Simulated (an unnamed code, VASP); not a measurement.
## ScAl: VASP beside the unnamed code

INCAR

```
SYSTEM = ScAl
ALGO     = Normal         ! electronic algorithm
EDIFF    = 1E-7           ! SCF threshold, eV
EDIFFG   = -0.005         ! ionic threshold
ENCUT    = 600            ! plane-wave cutoff, eV
GGA      = PE             ! functional
IBRION   = 2              ! ionic algorithm
ISIF     = 3              ! what is computed and relaxed
ISMEAR   = 0              ! smearing method
LASPH    = .True.         ! aspherical terms in the spheres
LCHARG   = .False.        ! write CHGCAR
LREAL    = .False.        ! projectors in reciprocal space
LWAVE    = .False.        ! write WAVECAR
NELM     = 60             ! most SCF steps
NSW      = 100            ! ionic steps
PREC     = Accurate       ! precision mode
SIGMA    = 0.1            ! smearing width, eV
```

The input KPOINTS:

```
k-points
0
Gamma
  12 12 12
  0 0 0
```

Contents of POSCAR:

```
ScAl
1.0
    3.3703489700      0.0000000000      0.0000000000
    0.0000000000      3.3703489700      0.0000000000
    0.0000000000      0.0000000000      3.3703489700
Sc Al
1 1
Direct
    0.5000000000      0.5000000000      0.5000000000
    0.0000000000      0.0000000000      0.0000000000
```

Input for the unnamed code:

```yaml
crystal:
  lattice:
    - [3.37034897, 0.0, 0.0]
    - [0.0, 3.37034897, 0.0]
    - [0.0, 0.0, 3.37034897]
  atoms:
    - { symbol: Sc, position: [0.5, 0.5, 0.5] }
    - { symbol: Al, position: [0.0, 0.0, 0.0] }
basis:
  ecutwfc: 420
kpoints:
  mp_grid: { grid: [12, 12, 12] }
hamiltonian:
  xc: pbe
scf:
  occupations: { method: gaussian, width: 0.1 }
output:
  forces: true
  stress: true
  eigenvalues: true
relax:
  adjacent_minimum: "off"
  f_tol: 0.005
  max_steps: 80
  cell: { stress_tol: 0.05 }
```

The cell comes from a database or a generator and needn't be the stable form of this composition.

Alike in both runs: task relaxation of cell and atoms; functional PBE; k mesh 12 × 12 × 12; occupations gaussian, width 0.1 eV; no spin polarisation.

|  | VASP | unnamed code |
| --- | --- | --- |
| version | VASP 6.6.1 | unnamed code |
| potentials or method | VASP PAW PBE potentials, release 64 (Sc_sv, Al) | scalar-relativistic, plane waves, PAW |
| plane-wave cutoff (eV) | 600 | 420 |
| valence electrons in the cell | 14 | 14 |

|  | VASP | unnamed code | unnamed code less VASP |
| --- | --- | --- | --- |
| gap on the k mesh at the Fermi level, each at its own relaxed structure (eV) | none | none | - |
| relaxed volume (Å³/atom) | 19.32 | 19.29 | -0.026 |
| relaxed cell length with the largest relative difference (Å) | 3.381 | 3.379 | -0.0015 |

A gap of «none» marks a metal or a gap that the smearing closes.

Time and hardware:

- unnamed code: 4.8 s of wall time on 2 threads of an AMD EPYC 7R43 (Zen 3), started by `dft run input.yaml --threads 2 --pin off --max-ram 7168MiB --backend cpu --events-out ev --progress --plain --runs-dir out`.

Each run was timed once on a host shared with other jobs, which can slow it. The unnamed code's time covers its whole relaxation, of 4 steps. The unnamed code was a development build.
